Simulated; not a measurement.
Write the native input for the program that does the following.

* Task: band structure
* Functional: revPBE
* Potentials or basis: built-in PAW
* Cutoff: 420 eV (not typed: the program's choice for these potentials)
* k mesh: 9 × 9 × 9
* Occupations: fermi-dirac, width 0.05 eV
* Spin: collinear spin, ferromagnetic start
* Starting moments: [7.0, 0.0] μB
* Path: [["G", "X", "W", "K", "G", "L", "U", "W", "L", "K"], ["U", "X"]]
* Points for each segment of the path: 14

Crystal: EuO.

```
CELL_PARAMETERS angstrom
0.00000 2.57195 2.57195
2.57195 0.00000 2.57195
2.57195 2.57195 0.00000
ATOMIC_POSITIONS crystal
Eu 0.00000 0.00000 0.00000
O 0.50000 0.50000 0.50000
```

One way to write it, as run:

input.yaml

```yaml
crystal:
  lattice:
    - [0.0, 2.57195, 2.57195]
    - [2.57195, 0.0, 2.57195]
    - [2.57195, 2.57195, 0.0]
  atoms:
    - { symbol: Eu, position: [0.0, 0.0, 0.0], spin: 7.0 }
    - { symbol: O, position: [0.5, 0.5, 0.5] }
hamiltonian:
  xc: revpbe
  pseudopotentials: { kind: paw }
magnetization:
  spin_polarized: true
kpoints:
  mp_grid: { grid: [9, 9, 9] }
  band_path:
    path:
      - [[0.0, 0.0, 0.0], [0.5, 0.0, 0.5], [0.5, 0.25, 0.75], [0.375, 0.375, 0.75], [0.0, 0.0, 0.0], [0.5, 0.5, 0.5], [0.625, 0.25, 0.625], [0.5, 0.25, 0.75], [0.5, 0.5, 0.5], [0.375, 0.375, 0.75]]
      - [[0.625, 0.25, 0.625], [0.5, 0.0, 0.5]]
    npoints: 14
scf:
  occupations: { method: fermi_dirac, width: 0.05 }
  n_extra_bands: 6
output:
  forces: true
  stress: true
  eigenvalues: true
  fatbands: false
```

Potentials or basis: built-in PAW.

Launch:

```console
$ dft run input.yaml --threads 2 --pin off --max-ram 5632MiB --backend cpu --events-out ev --progress --plain --runs-dir out
```

Results of the run:

The pressure is -1.5 GPa. The band gap on the k mesh is none (metal or under the smearing width), the net moment is 6.99 μB per cell and the absolute moment is 7.20 μB per cell. The site moments are Eu +6.63; O -0.09 μB.

Caveat: the pressure holds a Pulay correction of +0.4 GPa for the finite cutoff; spin-orbit coupling is left out, which moves the levels of the heavy elements; a cell with one magnetic atom can't hold antiferromagnetic order, which such compounds often take; without U or exact exchange the f levels are misplaced, which can close gaps and shift moments and volumes; the PAW data sets come from PBE, with cores solved anew for the run's functional, which leaves a small shift of forces and pressure.

It took 4.4 s on 2 threads of Arm Neoverse V1 (shared host), peak memory 0.36 GiB.
